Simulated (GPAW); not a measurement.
A run of GPAW 26.7.0 is set up as follows.

Contents of run.py:

```python
from ase import Atoms
from ase.dft.bandgap import bandgap
from ase.io import write
from ase.units import GPa
from gpaw import GPAW, PW

atoms = Atoms(['Ce', 'O'],
              cell=[[0.0, 2.4831414422, 2.4831414422],
                    [2.4831414422, 0.0, 2.4831414422],
                    [2.4831414422, 2.4831414422, 0.0]],
              scaled_positions=[[0.0, 0.0, 0.0],
                                [0.5, 0.5, 0.5]],
              pbc=True)
atoms.set_initial_magnetic_moments([2.5, 0.0])

calc = GPAW(mode=PW(800),
            xc='PBE',
            kpts={'size': (9, 9, 9), 'gamma': True},
            occupations={'name': 'fermi-dirac', 'width': 0.05},
            nbands=22,
            convergence={'density': 1e-05, 'energy': 1e-05},
            maxiter=150,
            txt='gpaw.txt')
atoms.calc = calc
energy = atoms.get_potential_energy()
forces = atoms.get_forces()
stress = atoms.get_stress()
calc.write('gs.gpw')
write('result.traj', atoms)
print(f'Energy: {energy:.6f} eV')
print('Forces (eV/A):')
print(forces.round(4))
print('Stress (GPa):', (stress / GPa).round(3))
print('Moments:', calc.get_magnetic_moments().round(3))
print('Fermi level:', round(calc.get_fermi_level(), 4), 'eV')
print(f'Gap: {bandgap(calc)[0]:.4f} eV, direct: {bandgap(calc, direct=True)[0]:.4f} eV')
```

Potentials or basis: GPAW PAW data sets (gpaw-data 1.2.1), pw.

Launch:

```console
$ OMP_NUM_THREADS=1 python run.py
```

Problem. What does it give for the pressure?

Solution. 2.2 GPa.

Problem. Estimate the net moment.

Solution. 0.00 μB per cell.

Problem. Estimate the band gap on the k mesh.

Solution. None (metal or under the smearing width).

Caveat: one-centre terms of the f shell are cut off; the magnetic or orbital state may not be the lowest; spin-orbit coupling is left out, which moves the levels of the heavy elements; without U or exact exchange the f levels are misplaced, which can close gaps and shift moments and volumes. With open d or f shells a metallic result of PBE can be an artefact of self-interaction; +U or a hybrid may open a gap.

Run time: the PBE single point behind this (2 atoms in its input) took 95 s on one thread of Arm Neoverse V1. The host was shared, so the time is rough.
